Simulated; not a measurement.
Notes on NbPO$_{5}$

```yaml
crystal:
  lattice:
    - [6.34265, 0.00000, 0.00000]
    - [0.00000, 6.34265, 0.00000]
    - [0.00000, 0.00000, 4.07818]
  atoms:
    - { symbol: Nb, position: [0.25000, 0.25000, 0.78160] }
    - { symbol: Nb, position: [0.75000, 0.75000, 0.21840] }
    - { symbol: O, position: [0.25000, 0.25000, 0.20580] }
    - { symbol: O, position: [0.75000, 0.75000, 0.79420] }
    - { symbol: P, position: [0.25000, 0.75000, 0.50000] }
    - { symbol: P, position: [0.75000, 0.25000, 0.50000] }
    - { symbol: O, position: [0.75820, 0.44450, 0.28660] }
    - { symbol: O, position: [0.05550, 0.75820, 0.28660] }
    - { symbol: O, position: [0.74180, 0.05550, 0.28660] }
    - { symbol: O, position: [0.44450, 0.74180, 0.28660] }
    - { symbol: O, position: [0.24180, 0.55550, 0.71340] }
    - { symbol: O, position: [0.94450, 0.24180, 0.71340] }
    - { symbol: O, position: [0.25820, 0.94450, 0.71340] }
    - { symbol: O, position: [0.55550, 0.25820, 0.71340] }
```

The numbers come from plane-wave PAW DFT: PBE, no spin polarisation, 420 eV, 4×4×6 Γ-centred k points, fermi-dirac occupations (width 0.1 eV). Nothing was relaxed.

**Question.** Is the cell too large or too small?

**Answer.** The pressure is 15.5 GPa (compression positive), so with the atoms held at these fractions the cell would first expand; the forces are large, so a full relaxation may end otherwise.

**Question.** How is the charge shared?

**Answer.** Bader charges in e: Nb +2.83, P +3.86, O -1.42 to -1.01. In the mean P gives up most and O takes most.

**Question.** What is the band gap?

**Answer.** The gap is 3.53 eV, indirect (the least direct gap found is 3.83 eV).

**Question.** Which atom feels the largest force, and which way?

**Answer.** The largest is on O3 (and as large on other atoms): 1.43 eV/Å, components (0.00, 0.00, 1.43). It makes 180° with the line to a nearest neighbour, Nb1 at 1.73 Å, pointing away from it.

**Question.** Which orbitals make up the band edges?

**Answer.** Within 0.7 eV of the edges, the states project mainly on O p (98 %) below the gap and on Nb d (70 %) and O p (21 %) above it.

**Question.** What is the formation energy?

**Answer.** -2.43 eV an atom against the elements' usual phases (free molecules for gases, crystals otherwise, with no correction for O₂ or N₂), so it is bound against them; other compounds may still compete. Relaxing would lower it.

Origin: a database entry at a rescaled volume. Caveats: atoms or cell far from equilibrium.

The run behind this (14 atoms in its input) took 3.8 min on one thread (processor not recorded). The program was a development build.
